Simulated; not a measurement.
# ¹⁷O NMR of the central transition in Sb2O3

Cell: a COD entry, ions relaxed with PBE at fixed cell.

Space group Fd-3m:1 (No. 227); a = 11.1400 Å.

```
site  Wyckoff  site symmetry       x       y       z
  Sb      32e            .3m  0.8834  0.8834  0.3834
   O      48f           2.mm  0.1905  0.5000  0.0000
```

One atom of each set is listed; the run and its k-mesh use a cell of 20 atoms with edges of 7.88, 7.88, 7.88 Å.

Computed with an electronic-structure code: DFT, PBE, plane waves and PAW, scalar-relativistic, 420 eV cutoff, Γ-centred 3×3×3 k-points, Fermi–Dirac smearing 0.02 eV.

¹⁷O has I = 5/2 and Q = -25.58 mb (Pyykkö 2018); at 16.4 T its Larmor frequency is ν₀ = 94.7 MHz. Only the quadrupole interaction is simulated: positions count from each site's isotropic chemical shift, and J coupling is left out, as are shift anisotropy and dipolar coupling, which fast spinning averages.

(1) Simulate the second-order pattern (fast magic-angle spinning, Gaussian broadening 0.3 kHz) of site O (2 Sb at 2.01 Å, angle 132°).

Answers

(1) The calculation gives C_Q = -5.88 MHz and η = 0.87, so ν_Q = 0.882 MHz and the centre of gravity lies at -29.0 ppm (-2.75 kHz).

```csv
offset (kHz),height
-6.472,0
-6.176,4
-5.881,12
-5.585,19
-5.289,20
-4.994,22
-4.698,23
-4.402,25
-4.107,28
-3.811,31
-3.515,51
-3.220,94
-2.924,100
-2.628,86
-2.333,63
-2.037,52
-1.741,45
-1.446,40
-1.150,37
-0.854,34
-0.558,31
-0.263,28
0.033,11
0.329,0
```

Without spin–orbit coupling (the program notes it for Sb) the gradients can shift by some per cent, and by up to a factor of two, as the program warns.

Timing: the run behind this (20 atoms in its input) needed 80 s of wall time on one thread of Arm Neoverse V1. Command: `dft run input.yaml --threads 1 --pin off --max-ram 3072MiB --backend cpu --events-out ev --progress --plain --runs-dir out`. The host was shared, so the time is rough. The program was a development build.
